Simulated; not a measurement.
The following input was run with an electronic-structure code.

```yaml
crystal:
  lattice:
    - [1.5772712662, -5.549913173, 0.0]
    - [1.5772712662, 5.549913173, 0.0]
    - [0.0, 0.0, 4.9545925202]
  atoms:
    - { symbol: P, position: [0.5696145754, 0.4303854246, 0.3828106232] }
    - { symbol: P, position: [0.4303854246, 0.5696145754, 0.8828106232] }
    - { symbol: P, position: [0.7017865953, 0.2982134047, 0.7000215162] }
    - { symbol: P, position: [0.2982134047, 0.7017865953, 0.2000215162] }
    - { symbol: W, position: [0.9067326769, 0.0932673231, 0.5001678607] }
    - { symbol: W, position: [0.0932673231, 0.9067326769, 0.0001678607] }
basis:
  ecutwfc: 420
kpoints:
  mp_grid: { grid: [12, 12, 8] }
hamiltonian:
  xc: pbe
scf:
  occupations: { method: gaussian, width: 0.1 }
output:
  forces: true
  stress: true
  eigenvalues: true
relax:
  adjacent_minimum: "off"
  f_tol: 0.01
  max_steps: 30
  cell: { stress_tol: 0.1, fix: [volume] }
```

Run as
```bash
dft run input.yaml --threads 1 --pin off --max-ram 2560MiB --backend cpu --events-out ev --progress --plain --runs-dir out
```

These are results of DFT PBE, scalar-relativistic, plane waves, PAW, not measurements.

From the run's log, abridged:

```
Pseudopotentials: kind: paw
Pseudopotential: P, paw, valence charge 5, recommended cutoff 420 eV (normal)
Pseudopotential: W, paw, valence charge 14, recommended cutoff 420 eV (normal)
Functional definition: PBE
Crystal: 6 atoms, lattice volume = 86.742 Å³
Basis set: ecut = 420 eV, 1719 PW (Γ), exchange–correlation on 80×80×72 points (8 copies of the dense FFT grid, shifted against one another)
Bands: 30, of which v1, the nominal top of the filled ones, is band 24 counted from 1 (23 counted from 0)
Symmetry: 4 space group operations
Space group: Cmc21 (ITA 36), of the structure as read, at distance tolerance 4.4e-5 Å
k-points: 215 of 1152 (time reversal used)
Initial density: superposition of atomic densities (neutral atoms: chi_scale 0, normalization atom), corrected by the library's trained network
Initial wavefunctions: pseudopotential atomic-orbital guess
Functional: x = pbe(κ = 0.804, μ = 0.21951497), c = pbe(β = 0.06672455)
SCF iter   1: F=—  HF=-23794.729148 eV  |F-HF|=—  |Δ(HF+E_count)|=         —  Δρ=6.65e-3  dr2=2.72e-2  ethr=1.77e-3  ⟨swp⟩=6.0  Hψ=31273  notcnv=0
SCF iter   2: F=—  HF=-23794.728174 eV  |F-HF|=—  |Δ(HF+E_count)|=   9.74e-4  Δρ=3.52e-3  dr2=6.19e-3  ethr=5.67e-5  ⟨swp⟩=1.9  Hψ=8627  notcnv=0
SCF iter   3: F=—  HF=-23794.728839 eV  |F-HF|=—  |Δ(HF+E_count)|=   6.65e-4  Δρ=8.63e-4  dr2=5.38e-4  ethr=1.29e-5  ⟨swp⟩=2.5  Hψ=9574  notcnv=0
SCF iter   4: F=—  HF=-23794.728835 eV  |F-HF|=—  |Δ(HF+E_count)|=   3.99e-6  Δρ=1.63e-4  dr2=2.42e-5  ethr=1.12e-6  ⟨swp⟩=2.1  Hψ=8744  notcnv=0
SCF iter   5: F=—  HF=-23794.728835 eV  |F-HF|=—  |Δ(HF+E_count)|=   4.34e-9  Δρ=3.73e-5  dr2=1.30e-6  ethr=5.05e-8  ⟨swp⟩=2.4  Hψ=9745  notcnv=0
SCF iter   6: F=-23794.728835 eV  HF=-23794.728835 eV  |F-HF|=1.34e-9  |Δ(HF+E_count)|=   1.12e-7  Δρ=7.31e-6  dr2=5.10e-8  ethr=2.08e-10  ⟨swp⟩=8.2  Hψ=33408  notcnv=0
SCF 1 converged in 6 iterations: F = -23794.728835 eV  dr2 = 5.10e-8
relax step   1: F+E_penalty+E_count = -23794.72883500 eV  Δ(F+E_penalty+E_count) = +0.000e0 eV  max|allowed force component| = 1.873e-1 eV/Å  Δτ_max = 0.0000 Å  P = +6.620 GPa  Ω = 86.742 Å³  fix = [volume]  reactions: volume +6.620 GPa (6 SCF iters, dr2 threshold 1.00e-7 eV, accepted)
Basis set: ecut = 420 eV, 1723 PW (Γ), exchange–correlation on 80×80×72 points (8 copies of the dense FFT grid, shifted against one another)
Initial density: handed on by an earlier stage of this run
Initial wavefunctions: those handed on with the density
SCF iter   1: F=—  HF=-23794.729392 eV  |F-HF|=—  |Δ(HF+E_count)|=         —  Δρ=2.43e-3  dr2=3.25e-3  ethr=6.75e-6  ⟨swp⟩=1.9  Hψ=33120  notcnv=0
SCF iter   2: F=—  HF=-23794.728908 eV  |F-HF|=—  |Δ(HF+E_count)|=   4.84e-4  Δρ=1.43e-3  dr2=1.14e-3  ethr=6.75e-6  ⟨swp⟩=1.0  Hψ=6450  notcnv=0
SCF iter   3: F=—  HF=-23794.728661 eV  |F-HF|=—  |Δ(HF+E_count)|=   2.46e-4  Δρ=1.21e-4  dr2=1.25e-5  ethr=2.38e-6  ⟨swp⟩=2.9  Hψ=11246  notcnv=0
SCF iter   4: F=—  HF=-23794.728661 eV  |F-HF|=—  |Δ(HF+E_count)|=   9.62e-8  Δρ=4.43e-5  dr2=1.40e-6  ethr=2.60e-8  ⟨swp⟩=2.5  Hψ=10202  notcnv=0
SCF iter   5: F=-23794.728661 eV  HF=-23794.728661 eV  |F-HF|=4.22e-9  |Δ(HF+E_count)|=   6.47e-8  Δρ=8.86e-6  dr2=5.42e-8  ethr=1.25e-9  ⟨swp⟩=5.4  Hψ=26447  notcnv=0
SCF 2 converged in 5 iterations: F = -23794.728661 eV  dr2 = 5.42e-8
relax step   2: F+E_penalty+E_count = -23794.72866139 eV  Δ(F+E_penalty+E_count) = +1.736e-4 eV  max|allowed force component| = 1.236e-1 eV/Å  Δτ_max = 0.0244 Å  P = +5.589 GPa  Ω = 86.742 Å³  energy of the carried Pulay correction = -1.298e-17 eV  fix = [volume]  (5 SCF iters, dr2 threshold 6.00e-7 eV, rejected (line search))
SCF iter   1: F=—  HF=-23794.733360 eV  |F-HF|=—  |Δ(HF+E_count)|=         —  Δρ=1.38e-3  dr2=1.05e-3  ethr=1.93e-6  ⟨swp⟩=2.9  Hψ=33495  notcnv=0
SCF iter   2: F=—  HF=-23794.733197 eV  |F-HF|=—  |Δ(HF+E_count)|=   1.62e-4  Δρ=8.04e-4  dr2=3.52e-4  ethr=1.93e-6  ⟨swp⟩=1.0  Hψ=6450  notcnv=0
SCF iter   3: F=—  HF=-23794.733118 eV  |F-HF|=—  |Δ(HF+E_count)|=   7.93e-5  Δρ=8.46e-5  dr2=7.95e-6  ethr=7.33e-7  ⟨swp⟩=2.3  Hψ=11209  notcnv=0
SCF iter   4: F=—  HF=-23794.733116 eV  |F-HF|=—  |Δ(HF+E_count)|=   2.24e-6  Δρ=3.08e-5  dr2=6.30e-7  ethr=1.66e-8  ⟨swp⟩=2.4  Hψ=8877  notcnv=0
SCF iter   5: F=—  HF=-23794.733116 eV  |F-HF|=—  |Δ(HF+E_count)|=   2.25e-7  Δρ=6.55e-6  dr2=2.62e-8  ethr=1.31e-9  ⟨swp⟩=2.5  Hψ=10561  notcnv=0
SCF iter   6: F=—  HF=-23794.733116 eV  |F-HF|=—  |Δ(HF+E_count)|=   2.82e-9  Δρ=1.15e-6  dr2=1.12e-9  ethr=5.46e-11  ⟨swp⟩=2.5  Hψ=10658  notcnv=0
SCF iter   7: F=-23794.733116 eV  HF=-23794.733116 eV  |F-HF|=0.00e0  |Δ(HF+E_count)|=  2.69e-10  Δρ=2.80e-7  dr2=6.62e-11  ethr=1.00e-12  ⟨swp⟩=5.0  Hψ=22365  notcnv=0
SCF 3 converged in 7 iterations: F = -23794.733116 eV  dr2 = 6.62e-11
relax step   3: F+E_penalty+E_count = -23794.73311586 eV  Δ(F+E_penalty+E_count) = -4.281e-3 eV  max|allowed force component| = 3.895e-2 eV/Å  Δτ_max = 0.0119 Å  P = +6.162 GPa  Ω = 86.742 Å³  energy of the carried Pulay correction = -4.326e-18 eV  fix = [volume]  reactions: volume +6.162 GPa (7 SCF iters, accepted)
SCF iter   1: F=—  HF=-23794.733273 eV  |F-HF|=—  |Δ(HF+E_count)|=         —  Δρ=2.25e-4  dr2=4.68e-5  ethr=8.95e-8  ⟨swp⟩=2.6  Hψ=31934  notcnv=0
SCF iter   2: F=—  HF=-23794.733265 eV  |F-HF|=—  |Δ(HF+E_count)|=   7.27e-6  Δρ=1.30e-4  dr2=1.54e-5  ethr=8.95e-8  ⟨swp⟩=1.0  Hψ=6450  notcnv=0
SCF iter   3: F=—  HF=-23794.733262 eV  |F-HF|=—  |Δ(HF+E_count)|=   3.83e-6  Δρ=1.58e-5  dr2=3.75e-7  ethr=3.21e-8  ⟨swp⟩=2.0  Hψ=8807  notcnv=0
SCF iter   4: F=-23794.733262 eV  HF=-23794.733262 eV  |F-HF|=3.04e-8  |Δ(HF+E_count)|=   1.02e-7  Δρ=6.17e-6  dr2=5.62e-8  ethr=1.98e-10  ⟨swp⟩=5.7  Hψ=24902  notcnv=0
SCF 4 converged in 4 iterations: F = -23794.733262 eV  dr2 = 5.62e-8
relax step   4: F+E_penalty+E_count = -23794.73326151 eV  Δ(F+E_penalty+E_count) = -1.456e-4 eV  max|allowed force component| = 1.013e-2 eV/Å  Δτ_max = 0.0025 Å  P = +6.070 GPa  Ω = 86.742 Å³  energy of the carried Pulay correction = -4.326e-18 eV  fix = [volume]  reactions: volume +6.070 GPa (4 SCF iters, dr2 threshold 9.48e-8 eV, accepted)
SCF iter   1: F=—  HF=-23794.733270 eV  |F-HF|=—  |Δ(HF+E_count)|=         —  Δρ=5.84e-5  dr2=4.59e-6  ethr=8.94e-9  ⟨swp⟩=2.2  Hψ=31716  notcnv=0
SCF iter   2: F=—  HF=-23794.733269 eV  |F-HF|=—  |Δ(HF+E_count)|=   1.09e-6  Δρ=3.13e-5  dr2=1.41e-6  ethr=8.94e-9  ⟨swp⟩=2.2  Hψ=9384  notcnv=0
SCF iter   3: F=—  HF=-23794.733268 eV  |F-HF|=—  |Δ(HF+E_count)|=   3.63e-7  Δρ=6.64e-6  dr2=7.87e-8  ethr=2.94e-9  ⟨swp⟩=2.0  Hψ=9000  notcnv=0
SCF iter   4: F=-23794.733268 eV  HF=-23794.733268 eV  |F-HF|=1.96e-9  |Δ(HF+E_count)|=   1.60e-8  Δρ=2.14e-6  dr2=5.01e-9  ethr=1.34e-11  ⟨swp⟩=3.7  Hψ=26602  notcnv=0
SCF 5 converged in 4 iterations: F = -23794.733268 eV  dr2 = 5.01e-9
relax step   5: F+E_penalty+E_count = -23794.73326837 eV  Δ(F+E_penalty+E_count) = -6.861e-6 eV  max|allowed force component| = 2.935e-3 eV/Å  Δτ_max = 0.0004 Å  P = +6.068 GPa  Ω = 86.742 Å³  energy of the carried Pulay correction = -4.326e-18 eV  fix = [volume]  reactions: volume +6.068 GPa (4 SCF iters, dr2 threshold 6.42e-9 eV, accepted)
Initial wavefunctions: pseudopotential atomic-orbital guess (no wavefunctions were taken with the density)
SCF iter   1: F=—  HF=-23794.733269 eV  |F-HF|=—  |Δ(HF+E_count)|=         —  Δρ=2.74e-5  dr2=2.05e-8  ethr=1.15e-7  ⟨swp⟩=3.1  Hψ=48054  notcnv=0
SCF iter   2: F=—  HF=-23794.733271 eV  |F-HF|=—  |Δ(HF+E_count)|=   1.67e-6  Δρ=1.40e-5  dr2=6.43e-9  ethr=4.26e-11  ⟨swp⟩=3.0  Hψ=14511  notcnv=0
SCF iter   3: F=—  HF=-23794.733272 eV  |F-HF|=—  |Δ(HF+E_count)|=   5.75e-7  Δρ=5.92e-7  dr2=4.22e-10  ethr=1.34e-11  ⟨swp⟩=2.0  Hψ=9135  notcnv=0
SCF iter   4: F=-23794.733272 eV  HF=-23794.733272 eV  |F-HF|=2.29e-10  |Δ(HF+E_count)|=  3.53e-10  Δρ=4.20e-7  dr2=1.25e-10  ethr=1.00e-12  ⟨swp⟩=5.8  Hψ=26070  notcnv=0
SCF 6 converged in 4 iterations: F = -23794.733272 eV  dr2 = 1.25e-10
SCF converged after 4 iterations
Free energy (F): -23794.733272 eV
Harris-Foulkes:  -23794.733272 eV  (|F-HF|=2.29e-10)
Internal energy: -23794.727732 eV  (E = F + TS)
E sigma→0 (E₀):  -23794.730502 eV
Entropy (-TS):   -0.005540 eV (-0.923 meV/atom)
Fermi energy:    15.755154 eV
--- Per-component energies (eV) ---
  E_band       = -186.205564
  E_kinetic    = 1200.589429
  E_local      = -2084.623851  (includes V_loc(G=0)·N_el)
  E_nonlocal   = 135.265072
  E_hartree    = 787.670793
  E_xc         = -787.668145
  E_vxc        = -731.298977  (∫ρ·V_xc dr)
  E_paw        = -19403.173228  (= ΣΔE_a)
  E_vpaw       = -281.478846  (= ΣTr[D̂ρ^β])
  E_aug_tail   = -0.000100  (compensation charges beyond the density's cutoff)
  E_ewald      = -3642.787701
  E_smearing   = -0.005540  (= −TS)
--- Forces (eV/Å), atoms counted from 1 ---
  atom   1  P      0.00000000    -0.00201612     0.00042242
  atom   2  P      0.00000000     0.00201612     0.00042242
  atom   3  P      0.00000000     0.00293569     0.00076444
  atom   4  P      0.00000000    -0.00293569     0.00076444
  atom   5  W      0.00000000    -0.00087563    -0.00118696
  atom   6  W      0.00000000     0.00087563    -0.00118696
--- Stress (GPa, compression-positive) ---
        6.075254       0.000000       0.000000
        0.000000       6.081435       0.000000
        0.000000       0.000000       6.046405
  P = ⅓ Tr σ = 6.0677 GPa (60.677 kbar)
--- Band table (eV; the first three rows and the last of 215) ---
  k-point 0: bands = ["-58.2601", "-58.2532", "-22.6202", "-22.6113", "-22.6013", "-22.5627", "-22.4945", "-22.4824", "0.3092", "3.1142", "5.2767", "6.0189", "8.1940", "9.1090", "10.2470", "10.8452", "11.5539", "13.0655", "13.1353", "13.1890", "13.5791", "14.1900", "14.4791", "14.8276", "16.0417", "17.0592", "17.0986", "17.7449", "18.5977", "19.8539"]
  k-point 1: bands = ["-58.2599", "-58.2535", "-22.6195", "-22.6106", "-22.6020", "-22.5663", "-22.4925", "-22.4819", "0.4056", "3.0642", "5.2996", "5.6840", "8.4861", "9.1403", "9.5688", "11.4102", "11.7698", "12.8081", "13.0240", "13.2036", "13.9389", "14.2152", "14.4505", "15.0325", "16.1266", "17.1089", "17.1284", "17.9141", "18.5035", "19.6935"]
  k-point 2: bands = ["-58.2591", "-58.2542", "-22.6174", "-22.6083", "-22.6040", "-22.5751", "-22.4882", "-22.4808", "0.6889", "2.8311", "5.2560", "5.3489", "8.3040", "8.7349", "9.9552", "11.9059", "12.1927", "12.5144", "12.7172", "13.3223", "14.2935", "14.4397", "14.5236", "15.4132", "16.3364", "17.0639", "17.3075", "18.2613", "18.3384", "19.5356"]
  k-point 214: bands = ["-58.2567", "-58.2567", "-22.6107", "-22.6107", "-22.6006", "-22.6006", "-22.4766", "-22.4766", "2.3080", "2.3080", "3.7504", "3.7504", "9.9365", "9.9365", "11.2346", "11.2346", "12.5199", "12.5199", "12.6642", "12.6642", "13.9412", "13.9412", "14.5639", "14.5639", "16.7751", "16.7751", "18.5241", "18.5241", "18.8148", "18.8148"]
--- Relaxed structure (5 steps of the walk, 4 accepted, 1 SCFs on fresh bases) ---
  F+E_penalty+E_count = -23794.73327169 eV   max|allowed force component| = 2.936e-3 eV/Å   (the final SCF, on the basis selected at the relaxed cell)
  cell:  # Å, volume = 86.7422 Å³
    - [1.57527979, -5.56353146, 0.0]
    - [1.57527979, 5.56353146, 0.0]
    - [0.0, 0.0, 4.94871303]
  atoms:
    - { symbol: P, position: [0.57049166, 0.42950833, 0.38332428] }
    - { symbol: P, position: [0.42950833, 0.57049166, 0.88332428] }
    - { symbol: P, position: [0.70310410, 0.29689589, 0.70028299] }
    - { symbol: P, position: [0.29689589, 0.70310410, 0.20028299] }
    - { symbol: W, position: [0.90691031, 0.09308968, 0.49939272] }
    - { symbol: W, position: [0.09308968, 0.90691031, -0.00060727] }
```

The relaxation met its thresholds.

It took 4.4 min on 1 thread of Arm Neoverse V2, with other jobs on the host, peak memory 0.7 GiB.

Spin–orbit coupling is left out, which can shift energies with elements as heavy as these.